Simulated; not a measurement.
## MnAu: the effect of functional

The system is MnAu.

```
CELL_PARAMETERS angstrom
3.27067 0.00000 0.00000
0.00000 3.27067 0.00000
0.00000 0.00000 3.27067
ATOMIC_POSITIONS crystal
Au 0.00000 0.00000 0.00000
Mn 0.50000 0.50000 0.50000
```

The cell comes from a database or a generator and needn't be the stable form of this composition.

The cell isn't the ideal one: volume scaled by 1.06.

Alike in all runs:

```yaml
Program: an electronic-structure code
Task: single point
Potentials_or_basis: all-electron LAPW, scalar-relativistic
Cutoff: 241 eV (chosen from the basis error)
Basis_error_allowed: 0.001 eV/atom
k_mesh: 8 × 8 × 8
Occupations: fermi-dirac, width 0.05 eV
Spin: collinear spin, ferromagnetic start
Starting_moments: "[0.0, 4.0] μB"
```

Task: One run gave: pressure -10.9 GPa; moment 4.21 μB. Which functional did it use?
A. r2SCAN
B. PBEsol
C. LDA

Result: B.

| functional | pressure (GPa) | moment (μB) |
| --- | --- | --- |
| LDA | -15.6 | 4.13 |
| PBEsol | -10.9 | 4.21 |
| r2SCAN | -5.5 | 4.41 |

Wall times with 2 atoms in the input: LDA single point, 18 s; PBEsol single point, 20 s; r2SCAN single point, 34 s. They ran on 2 threads of Arm Neoverse V1. The times give a sense of scale, and aren't a controlled comparison. The hosts were shared with other jobs. The program was a development build.
